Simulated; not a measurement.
Starting structure of a cell relaxation (symmetry kept):

```
Sr Pd O
1.0
    -1.78901    2.01475    6.43149
     1.78901   -2.01475    6.43149
     1.78901    2.01475   -6.43149
Sr Pd O
2 1 3
Cartesian
  0.0000 0.0000 4.5401
  0.0000 0.0000 8.3229
  0.0000 0.0000 0.0000
  0.0000 2.0148 0.0000
  0.0000 0.0000 2.0647
  0.0000 0.0000 10.7983
```

These are results of an electronic-structure code, DFT PBEsol, scalar-relativistic, plane waves, PAW, not measurements.

Settings: cutoff 420 eV, Γ-centred mesh 14×14×14 on the computed 6-atom cell, Gaussian smearing of 0.01 eV; no spin polarisation.

Problem. What does it relax to?

Solution. The volume decreases by 0.72 Å³/atom to 14.73 Å³/atom, and the energy falls by 11.9 meV/atom. Final structure:
```cif
data_structure
_symmetry_space_group_name_H-M 'P 1'
_symmetry_Int_Tables_number 1
_cell_length_a 6.8712
_cell_length_b 6.8712
_cell_length_c 6.8712
_cell_angle_alpha 150.384
_cell_angle_beta 146.422
_cell_angle_gamma 45.373
_cell_volume 88.39
loop_
_atom_site_label
_atom_site_type_symbol
_atom_site_fract_x
_atom_site_fract_y
_atom_site_fract_z
_atom_site_occupancy
Sr1 Sr 0.35292 0.35292 0.00000 1
Sr2 Sr 0.64708 0.64708 0.00000 1
Pd1 Pd 0.00000 0.00000 0.00000 1
O1 O 0.50000 0.00000 0.50000 1
O2 O 0.16040 0.16040 0.00000 1
O3 O 0.83960 0.83960 0.00000 1
```

Course of the relaxation (steps run on the plane waves of an earlier cell, and the basis is chosen afresh near the end, so energy and pressure can step there; trial steps that raised the energy were taken back; energies are free energies):

| step | E − E_final (meV/atom) | largest force component (eV/Å) | P (GPa) | V (Å³/atom) |
| --- | --- | --- | --- | --- |
| 1 | 11.9 | 0.228 | -5.14 | 15.45 |
| 2 | 8.0 | 0.361 | 3.78 | 14.20 |
| 3 | -1.3 | 0.089 | -0.17 | 14.78 |
| 4 | -1.4 | 0.057 | -0.08 | 14.78 |
| 5 | -1.5 | 0.000 | 0.00 | 14.76 |
| 6 | 0.0 | 0.000 | -0.18 | 14.76 |
| 7 | -0.1 | 0.000 | 0.00 | 14.73 |
| 8 | 0.0 | 0.000 | -0.01 | 14.73 |

Cost: 1 run of about 5 core-minutes, on Intel Xeon 6975P-C (Granite Rapids) (shared hosts).